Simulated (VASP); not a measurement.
The system is AlAs.

```
As Al
1.0
     0.00000    2.83040    2.83040
     2.83040    0.00000    2.83040
     2.83040    2.83040    0.00000
As Al
1 1
Direct
  0.75000 0.75000 0.75000
  0.00000 0.00000 0.00000
```

A sound run:

| Quantity | Value |
| --- | --- |
| Program | VASP 6.6.1 |
| Task | dielectric tensor |
| Functional | PBE |
| Potentials or basis | VASP PAW PBE potentials, release 64 (As, Al) |
| Cutoff | 800 eV |
| k mesh | 14 × 14 × 14 |
| Occupations | gaussian, width 0.01 eV |
| Spin | no spin polarisation |

It gives band gap on the k mesh 1.44 eV, indirect (least direct gap 2.06 eV).

Q: What do these careless settings give instead: cutoff 350 eV in place of 800 eV; k mesh 5 × 5 × 5 in place of 14 × 14 × 14?

A: Band gap on the k mesh 1.64 eV, indirect (least direct gap 2.06 eV). The run converged, but these numbers show the error of the settings and aren't properties of the crystal.

Time and hardware: of two timed runs behind this (inputs of 2 atoms), the shorter needed 18 s of wall time and the longer 10 min, on one MPI rank of Intel Xeon 6975P-C (Granite Rapids). Launch command: `mpirun -np 1 vasp_std > vasp.out`. The hosts were shared with other jobs.
